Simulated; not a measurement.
## SiO2 with Ge replacing Si: Gradients around a point defect

Defect: Ge replacing Si, neutral cell, 54 atoms; a supercell of SiO2 (quartz type, P3_221) built from a measured structure from the Crystallography Open Database (COD), with the ions relaxed around the defect (PBE).

Space group C2 (No. 5); a = 8.5154, b = 14.7491, c = 10.8168 Å.

| site | Wyckoff | site symmetry | x | y | z |
| --- | --- | --- | --- | --- | --- |
| Ge | 2b | 2 | 0.5000 | 0.3465 | 0.5000 |
| Si2 | 2a | 2 | 0.5000 | 0.3444 | 0.0000 |
| Si3 | 2b | 2 | 0.5000 | 0.0117 | 0.5000 |
| Si4 | 2a | 2 | 0.5000 | 0.0126 | 0.0000 |
| Si5 | 2b | 2 | 0.5000 | 0.6786 | 0.5000 |
| Si6 | 2a | 2 | 0.5000 | 0.6771 | 0.0000 |
| Si7 | 4c | 1 | 0.7673 | 0.0774 | 0.6653 |
| Si8 | 4c | 1 | 0.7675 | 0.0767 | 0.1649 |
| Si9 | 4c | 1 | 0.2646 | 0.2436 | 0.6690 |
| Si10 | 4c | 1 | 0.2669 | 0.2437 | 0.1676 |
| Si11 | 4c | 1 | 0.2738 | 0.9116 | 0.6686 |
| Si12 | 4c | 1 | 0.2678 | 0.9111 | 0.1670 |
| O19 | 4c | 1 | 0.8506 | 0.9168 | 0.4458 |
| O20 | 4c | 1 | 0.8635 | 0.9086 | 0.9423 |
| O21 | 4c | 1 | 0.3605 | 0.0758 | 0.4467 |
| O22 | 4c | 1 | 0.3631 | 0.0775 | 0.9447 |
| O23 | 4c | 1 | 0.3615 | 0.7428 | 0.4444 |
| O24 | 4c | 1 | 0.3636 | 0.7414 | 0.9425 |
| O25 | 4c | 1 | 0.4360 | 0.2774 | 0.6212 |
| O26 | 4c | 1 | 0.4306 | 0.2804 | 0.1097 |
| O27 | 4c | 1 | 0.4400 | 0.9482 | 0.6142 |
| O28 | 4c | 1 | 0.4318 | 0.9486 | 0.1100 |
| O29 | 4c | 1 | 0.4329 | 0.6148 | 0.6108 |
| O30 | 4c | 1 | 0.4332 | 0.6122 | 0.1096 |
| O31 | 4c | 1 | 0.7004 | 0.8102 | 0.7780 |
| O32 | 4c | 1 | 0.7049 | 0.8093 | 0.2787 |
| O33 | 4c | 1 | 0.2103 | 0.9747 | 0.7815 |
| O34 | 4c | 1 | 0.2053 | 0.9766 | 0.2778 |
| O35 | 4c | 1 | 0.7041 | 0.1431 | 0.7756 |
| O36 | 4c | 1 | 0.7102 | 0.1422 | 0.2767 |

One atom of each set is listed; the run and its k-mesh use a cell of 54 atoms with edges of 8.52, 8.52, 10.82 Å.

Computed with an electronic-structure code: DFT, PBE, plane waves and PAW (field gradients read without the response of the frozen cores, which leaves them typically 4 to 6 % off), scalar-relativistic, 420 eV cutoff, Γ-centred 3×3×2 k-points, Fermi–Dirac smearing 0.01 eV.

Conventions: |V_zz| ≥ |V_yy| ≥ |V_xx|, η = (V_xx − V_yy)/V_zz, C_Q = eQV_zz/h.

Moments used: Q(73Ge) = -196.0 mb; Q(17O) = -25.58 mb. A dash for C_Q marks nuclei without such a moment.

Task: What gradients do the nuclei at and around the defect feel?

Result: The run is not spin-polarised.

```
site  atoms alike  distance (Å)  V_zz (10²¹ V/m²)     η  C_Q (MHz)
  Ge            1          0.00              1.01  0.45      -4.79
 O19            2          1.74             11.58  0.40      -7.16
 O25            2          1.75             11.41  0.43      -7.06
 Si9            2          3.11             -0.49  0.47          –
Si11            2          3.11              0.66  0.96          –
 O23            2          3.49              9.70  0.26      -6.00
 O32            2          3.51              9.70  0.22      -6.00
 O34            2          3.54              9.75  0.26      -6.03
 O31            2          3.98              9.61  0.27      -5.94
 O33            2          4.01              9.48  0.28      -5.86
 O29            2          4.17              9.68  0.25      -5.99
 O21            2          4.21              9.65  0.25      -5.97
 O22            2          6.34              9.44  0.27      -5.84
 Si4            1          7.31             -0.54  0.96          –
```

The nearest sites are listed, then the nearest (where missing) and the farthest of each element: 14 of 30 sites, with |V_zz| up to 9.78 on the others.

In the pure host the sites of O and Si aren't cubic and carry a gradient already, which isn't given here, so their values aren't the defect's effect alone.

The impurity has 4 O at 1.74–1.75 Å.

The defect repeats with the cell of 54 atoms, so it feels its images. O21, O22 and Si4 lie about as near to a second image as to the first, so V_zz and η there (zeros too) aren't those beside a lone defect. The relaxation keeps the site symmetry 2 of the start, so the impurity can move only along its axis; a start off the site could end lower. Where η is near 1 the sign of V_zz means little.

The relaxation (7 steps) took 2.1 min of wall time (7.7 min of CPU time) and 3.4 GiB at its peak, on 4 threads of Intel Xeon 6975P-C (Granite Rapids) (x86_64; 16 cores open to the job, memory cap 8.0 GiB, no GPU), a shared host with a load of 0.5 a core.
